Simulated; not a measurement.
# InBi: properties at the relaxed cell

One table from this session's results is given with a row withheld; the runs are named, their logs left out.

The COD entry's cell or inner coordinates are ideal or old and differ from later refinements, so a difference from it is no clean test against experiment.

Program: an electronic-structure code. Level of theory: DFT PBE, scalar-relativistic, plane waves, PAW. These are calculated values, not measurements.

1 further run of the same task is left out (set aside as unsound or not needed).

**The system as given**

The structure is tetragonal, space group P4/nmm (No. 129). Conventional cell: a = 4.969 Å, b = 4.969 Å, c = 5.053 Å, α = 90.00°, β = 90.00°, γ = 90.00°. In (site symmetry -4m2) is surrounded by 4 Bi at 3.17 Å and 4 In at 3.51 Å. Around Bi (site symmetry 4mm) lie 4 In at 3.17 Å.

Coordinates:

```
CELL_PARAMETERS angstrom
4.96885 0.00000 0.00000
0.00000 4.96885 0.00000
0.00000 0.00000 5.05323
ATOMIC_POSITIONS crystal
In 0.00000 0.00000 0.00000
In 0.50000 0.50000 0.00000
Bi 0.00000 0.50000 0.39120
Bi 0.50000 0.00000 0.60880
```

This cell was relaxed beforehand with the same method: volume 31.19 Å³/atom, gap on the mesh none (metal).

Set-up of the first run:

input.yaml

```yaml
crystal:
  lattice:
    - [4.9688470809, 0.0, 0.0]
    - [0.0, 4.9688470809, 0.0]
    - [0.0, 0.0, 5.0532274771]
  atoms:
    - { symbol: In, position: [0.0, 0.0, 0.0] }
    - { symbol: In, position: [0.5, 0.5, 0.0] }
    - { symbol: Bi, position: [0.0, 0.5, 0.3912003068] }
    - { symbol: Bi, position: [0.5, 0.0, 0.6087996932] }
basis:
  ecutwfc: 420
kpoints:
  mp_grid: { grid: [8, 8, 10] }
hamiltonian:
  xc: pbesol
scf:
  occupations: { method: gaussian, width: 0.1 }
output:
  forces: true
  stress: true
  eigenvalues: true
relax:
  adjacent_minimum: "off"
  f_tol: 0.005
  max_steps: 50
  cell: { stress_tol: 0.05 }
```

Launch:

```bash
$ dft run input.yaml --threads 2 --pin off --max-ram 5120MiB --backend cpu --events-out ev --progress --plain --runs-dir out
```

Steps of the session up to this table: The cell under PBEsol; The cell under PBE+D3(BJ); The cell under LDA; The cell under r2SCAN.

One table of the session follows, with a row left open; its other results are not shown here.

It belongs to the step «Relaxed cells side by side». 

| functional | a (Å) | b (Å) | c (Å) | volume (Å³/atom) |
| --- | --- | --- | --- | --- |
| PBE | 4.969 | 4.969 | 5.053 | 31.19 |
| PBEsol | ? | ? | ? | ? |
| PBE+D3(BJ) | 4.908 | 4.908 | 4.891 | 29.46 |
| LDA | 4.827 | 4.827 | 4.888 | 28.47 |
| r2SCAN | 4.842 | 4.842 | 5.393 | 31.61 |

**Question.** Estimate the row for PBEsol.

As computed: a (Å): 4.880; b (Å): 4.880; c (Å): 4.911; volume (Å³/atom): 29.24. In the column «a (Å)» it lies between r2SCAN (4.842) and PBE+D3(BJ) (4.908).

Wall times with 4 atoms in the input, where recorded: LDA cell relaxation, 2.5 min; PBE+D3(BJ) cell relaxation, 2.5 min; PBEsol cell relaxation, 2.9 min; r2SCAN cell relaxation, 7.4 min. They ran on 2 threads of AMD EPYC (Zen 3). Each time covers all that its run computed. The hosts were shared with other jobs. The program was a development build.
